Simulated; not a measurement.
A run of the program is set up as follows.

The input input.yaml:

```yaml
crystal:
  lattice:
    - [1.5136240179, 0.8738912342, 4.9555283065]
    - [-1.5136240179, 0.8738912342, 4.9555283065]
    - [0.0, -1.7477824684, 4.9555283065]
  atoms:
    - { symbol: Ti, position: [0.25076658, 0.25076658, 0.25076658] }
    - { symbol: Ti, position: [0.74923342, 0.74923342, 0.74923342] }
    - { symbol: "N", position: [0.5, 0.5, 0.5] }
    - { symbol: C, position: [0.0, 0.0, 0.0] }
hamiltonian:
  xc: pbesol
  pseudopotentials: { kind: paw }
kpoints:
  mp_grid: { grid: [10, 10, 10] }
scf:
  occupations: { method: fermi_dirac, width: 0.05 }
phonons:
  method: dfpt
```

Potentials or basis: built-in PAW.

Launch:

```console
$ dft run input.yaml --threads 2 --pin off --max-ram 5632MiB --backend cpu --events-out ev --progress --plain --runs-dir out
```

(1) Predict the highest phonon frequency at Γ.

(2) Predict the band gap on the k mesh.

Results:

(1) 691 cm⁻¹.

(2) none (metal or under the smearing width).

The PBEsol phonon run behind this took 1.9 min of wall time on 2 threads of Arm Neoverse V1, with a peak memory of 1.1 GiB. The host was shared, so the time is rough. The program was a development build.
